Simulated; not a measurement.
HfPt: vacancy hop by nudged elastic band

Run with:

```bash
dft run input.yaml --threads 4 --pin off --max-ram 8192MiB --backend cpu --events-out ev --progress --plain --runs-dir out
```

input.yaml:

```yaml
crystal:
  lattice:
    - [6.471818, 0.0, 0.0]
    - [0.0, 6.471818, 0.0]
    - [0.0, 0.0, 6.471818]
  atoms:
    - { symbol: Hf, position: [-0.00115969, -0.00156128, -0.00245493] }
    - { symbol: Pt, position: [0.24721783, 0.25321858, 0.2481603] }
    - { symbol: Hf, position: [-0.00166799, -8.61e-05, 0.49685474] }
    - { symbol: Pt, position: [0.24853333, 0.24825209, 0.75128444] }
    - { symbol: Hf, position: [0.00366574, 0.49971502, -0.00573873] }
    - { symbol: Pt, position: [0.25013795, 0.7487756, 0.25387111] }
    - { symbol: Hf, position: [-0.00197845, 0.49796487, 0.49677425] }
    - { symbol: Pt, position: [0.24750877, 0.74573703, 0.7427681] }
    - { symbol: Hf, position: [0.50108276, -0.0003159, 0.00541291] }
    - { symbol: Pt, position: [0.74444978, 0.25046766, 0.24904547] }
    - { symbol: Hf, position: [0.49810396, 0.00025659, 0.49822268] }
    - { symbol: Pt, position: [0.74122088, 0.25204134, 0.75040609] }
    - { symbol: Hf, position: [0.50331732, 0.50496827, 0.00061804] }
    - { symbol: Hf, position: [0.49897095, 0.49867183, 0.49988962] }
    - { symbol: Pt, position: [0.75170103, 0.74497646, 0.75303213] }
kpoints:
  mp_grid: { grid: [2, 2, 2] }
magnetization:
  spin_polarized: false
scf:
  occupations: { method: gaussian, width: 0.1 }
hamiltonian:
  pseudopotentials: { kind: paw }
  xc: pbe
basis:
  ecutwfc: 420
neb:
  images: 3
  relax_end_points: true
  climbing: true
  f_tol: 0.05
  max_iterations: 40
  order_check: false
  final_atoms:
    - { symbol: Hf, position: [-0.00115969, -0.00156128, -0.00245493] }
    - { symbol: Pt, position: [0.24721783, 0.25321858, 0.2481603] }
    - { symbol: Hf, position: [-0.00166799, -8.61e-05, 0.49685474] }
    - { symbol: Pt, position: [0.24853333, 0.24825209, 0.75128444] }
    - { symbol: Hf, position: [0.00366574, 0.49971502, -0.00573873] }
    - { symbol: Pt, position: [0.25013795, 0.7487756, 0.25387111] }
    - { symbol: Hf, position: [-0.00197845, 0.49796487, 0.49677425] }
    - { symbol: Pt, position: [0.24750877, 0.74573703, 0.7427681] }
    - { symbol: Hf, position: [0.50108276, -0.0003159, 0.00541291] }
    - { symbol: Pt, position: [0.7472519, 0.74929439, 0.25027181] }
    - { symbol: Hf, position: [0.49810396, 0.00025659, 0.49822268] }
    - { symbol: Pt, position: [0.74122088, 0.25204134, 0.75040609] }
    - { symbol: Hf, position: [0.50331732, 0.50496827, 0.00061804] }
    - { symbol: Hf, position: [0.49897095, 0.49867183, 0.49988962] }
    - { symbol: Pt, position: [0.75170103, 0.74497646, 0.75303213] }
```

Origin of the cell: a database entry, scaled a little.

The cell is 2×2×2 cells of HfPt with one Pt taken out; atom 10 (Pt) hops into the empty site, 3.23 Å away before the end points are relaxed. All atoms were shaken by about 0.02 Å first.

Output (shortened):

```
Warning: neb: disabling space-group detection — the band's intermediate images generally break the endpoint symmetry, so no spatial operation reduces the k-mesh or symmetrises the density, ex […]
Pseudopotentials: kind: paw
Pseudopotential: Hf, paw, valence charge 26, recommended cutoff 420 eV (normal), Hf.paw
Pseudopotential: Pt, paw, valence charge 18, recommended cutoff 420 eV (normal), Pt.paw
Functional definition: PBE
  exchange = pbe_x(kappa = kappa, mu = beta*pi^2/3)
  correlation = pbe_c(beta = beta)
parallel-image band execution: 3 concurrent image workers
NEB image 0
Crystal: 15 atoms, lattice volume = 271.068 Å³
Basis set: ecut = 420 eV, 5257 PW (Γ), exchange–correlation on 90×90×90 points (8 copies of the dense FFT grid, shifted against one another)
Bands: 201, of which v1, the nominal top of the filled ones, is band 167 counted from 1 (166 counted from 0)
[… 6 lines left out …]
Initial density: superposition of atomic densities (neutral atoms: chi_scale 0, normalization atom), corrected by the library's trained network
Functional: x = pbe(κ = 0.804, μ = 0.219515), c = pbe(β = 0.066725)
SCF iter   1: F=—  HF=-213444.785838 eV  Δρ=5.68e-3  dr2=1.10e-1  defer=22
SCF iter   2: F=—  HF=-213444.774153 eV  Δρ=2.48e-3  dr2=1.72e-2  defer=57
SCF iter   3: F=—  HF=-213444.772744 eV  Δρ=1.47e-3  dr2=7.31e-3  defer=57
[… 3 lines left out …]
SCF iter   7: F=—  HF=-213444.770395 eV  Δρ=3.00e-5  dr2=4.16e-6  defer=57
SCF iter   8: F=—  HF=-213444.770395 eV  Δρ=1.14e-5  dr2=4.20e-7  defer=57
SCF iter   9: F=-213444.770395 eV  HF=-213444.770395 eV  Δρ=2.52e-6  dr2=2.19e-8
NEB iter   1: max|band force component| = 4.950e0 eV/Å  barrier→ = 7.1591 eV  barrier← = 7.1613 eV  Δτ_max = 0.2000 Å  (55 SCF iters)
NEB iter   2: max|band force component| = 1.126e0 eV/Å  barrier→ = 4.1382 eV  barrier← = 4.1404 eV  Δτ_max = 0.1037 Å  (33 SCF iters)
NEB iter   3: max|band force component| = 5.635e-1 eV/Å  barrier→ = 3.8662 eV  barrier← = 3.8684 eV  Δτ_max = 0.0682 Å  (36 SCF iters)
NEB iter   4: max|band force component| = 4.733e-1 eV/Å  barrier→ = 3.8318 eV  barrier← = 3.8340 eV  CI = image 2  Δτ_max = 0.0310 Å  (32 SCF iters)
NEB iter   5: max|band force component| = 1.002e-1 eV/Å  barrier→ = 3.8188 eV  barrier← = 3.8210 eV  CI = image 2  Δτ_max = 0.0213 Å  (27 SCF iters)
NEB iter   6: max|band force component| = 6.717e-2 eV/Å  barrier→ = 3.8146 eV  barrier← = 3.8168 eV  CI = image 2  Δτ_max = 0.0183 Å  (25 SCF iters)
NEB iter   7: max|band force component| = 4.818e-2 eV/Å  barrier→ = 3.8135 eV  barrier← = 3.8156 eV  CI = image 2  Δτ_max = 0.0000 Å  (24 SCF iters)
--- NEB band (5 images, 7 band iterations, 232 SCF iterations, 146 more in tests of the images' electronic states and relaxations of end points) ---
  forward barrier  = 3.813452 eV
  backward barrier = 3.815643 eV
  lagrangian_above_aufbau_ev (what the smearing adds, to first order; not taken off the barriers): saddle image -0.036330 eV, end points -0.033826 and -0.039710 eV
  climbing image's point = of an order that was not read
  energies are F+E_penalty+E_count in eV, relative to image 0
  image     s (Å)  Δ vs image 0  max|band force component| (eV/Å)
      0    0.0000      0.000000                                 —
      1    0.9247      0.927089                          4.269e-2
  *   2    1.8493      3.813452                          3.150e-2
      3    2.7481      1.007007                          4.818e-2
      4    3.6469     -0.002191                                 —
```

The converged band:

```
image  path over all atoms (Å)  ΔF (eV)  Pt x     y  z (Å)
    0                     0.00    0.000  4.74  1.61   1.51
    1                     0.92    0.927  4.85  2.32   1.61
    2                     1.85    3.813  4.85  3.23   1.61
    3                     2.75    1.007  4.85  4.12   1.61
    4                     3.65   -0.002  4.94  4.85   1.71
```

Relaxed start, forces in eV/Å:

```xyz
15
Lattice="6.472 0.000 0.000 0.000 6.472 0.000 0.000 0.000 6.472" Properties=species:S:1:pos:R:3:forces:R:3 pbc="T T T" image=0
Hf   -0.003   -0.034    0.056    0.002    0.004   -0.001
Pt    1.740    1.615    1.578    0.000   -0.001    0.002
Hf   -0.062    0.068    3.177    0.001   -0.005    0.002
Pt    1.642    1.615    4.881    0.000    0.000    0.000
Hf   -0.003    3.264    0.056    0.002   -0.005    0.000
Pt    1.574    4.851    1.742    0.000    0.001    0.000
Hf   -0.062    3.161    3.177    0.003    0.006    0.003
Pt    1.481    4.850    4.720   -0.001    0.000   -0.001
Hf    3.222   -0.122   -0.011   -0.003    0.003   -0.004
Pt    4.741    1.615    1.509   -0.003    0.000   -0.004
Hf    3.289   -0.033    3.236    0.000    0.003    0.002
Pt    4.811    1.615    4.979    0.002   -0.001    0.001
Hf    3.222    3.352   -0.011   -0.004   -0.002   -0.004
Hf    3.289    3.264    3.236    0.000   -0.004    0.002
Pt    4.975    4.851    4.812    0.002    0.001    0.001
```

Highest image (2), forces in eV/Å:

```xyz
15
Lattice="6.472 0.000 0.000 0.000 6.472 0.000 0.000 0.000 6.472" Properties=species:S:1:pos:R:3:forces:R:3 pbc="T T T" image=2
Hf   -0.144    0.001    0.084    0.017   -0.015   -0.007
Pt    1.615    1.475    1.610   -0.003   -0.029    0.005
Hf   -0.143    0.006    3.141    0.014   -0.024    0.007
Pt    1.609    1.377    4.849    0.008   -0.014   -0.001
Hf    0.169    3.233   -0.120   -0.001    0.014    0.015
Pt    1.605    4.991    1.616    0.003    0.028   -0.005
Hf    0.169    3.235    3.345    0.000    0.005   -0.014
Pt    1.611    5.088    4.849   -0.007    0.013    0.002
Hf    3.363   -0.011    0.085   -0.014   -0.007   -0.008
Pt    4.846    3.231    1.613    0.000   -0.018    0.000
Hf    3.365   -0.004    3.142   -0.017   -0.018    0.007
Pt    4.837    1.645    4.850    0.020   -0.008    0.004
Hf    3.051    3.228   -0.119    0.000    0.037    0.015
Hf    3.052    3.232    3.346    0.002    0.024   -0.014
Pt    4.856    4.820    4.848   -0.021    0.014   -0.003
```

Relaxed end, forces in eV/Å:

```xyz
15
Lattice="6.472 0.000 0.000 0.000 6.472 0.000 0.000 0.000 6.472" Properties=species:S:1:pos:R:3:forces:R:3 pbc="T T T" image=4
Hf   -0.095    0.023   -0.042    0.001    0.000    0.002
Pt    1.611    1.520    1.517    0.000   -0.003    0.001
Hf   -0.034    0.085    3.269    0.000   -0.001   -0.002
Pt    1.721    1.614    4.959    0.001    0.000   -0.001
Hf   -0.034    3.206    0.022    0.000   -0.002    0.001
Pt    1.501    4.958    1.615    0.000    0.004   -0.001
Hf    0.030    3.144    3.205   -0.002    0.001    0.000
Pt    1.611    4.851    4.848    0.000   -0.001    0.001
Hf    3.317   -0.042    0.023    0.000    0.002   -0.001
Pt    4.943    4.850    1.709    0.000    0.001    0.003
Hf    3.256    0.024    3.204    0.000   -0.001    0.001
Pt    4.751    1.709    4.850   -0.002    0.000   -0.001
Hf    3.256    3.271    0.083    0.000   -0.003   -0.002
Hf    3.192    3.205    3.143    0.001    0.002    0.001
Pt    4.847    4.742    4.740    0.001   -0.001   -0.002
```

Barrier of this path: 3.81 eV forwards, 3.82 eV backwards, after 7 band iterations.

Caveats: no moments, though an odd count or open d shells may carry them; no spin-orbit coupling, though heavy elements are present; the k mesh is coarse if the cell is a metal; a small cell with a neutral vacancy and no spin, whose shape can make like sites unlike; the cell is held at a rescaled volume, and strain moves barriers; the hop was drawn among near neighbours and need not be the easiest path; few images and a loose tolerance, and neither the top nor the ends were tested for their order.

It ran for 2.9 min on 4 threads of Intel(R) Xeon(R) 6975P-C (Granite Rapids), with other jobs on the host, peak memory 2.1 GiB, from the program's own first density.
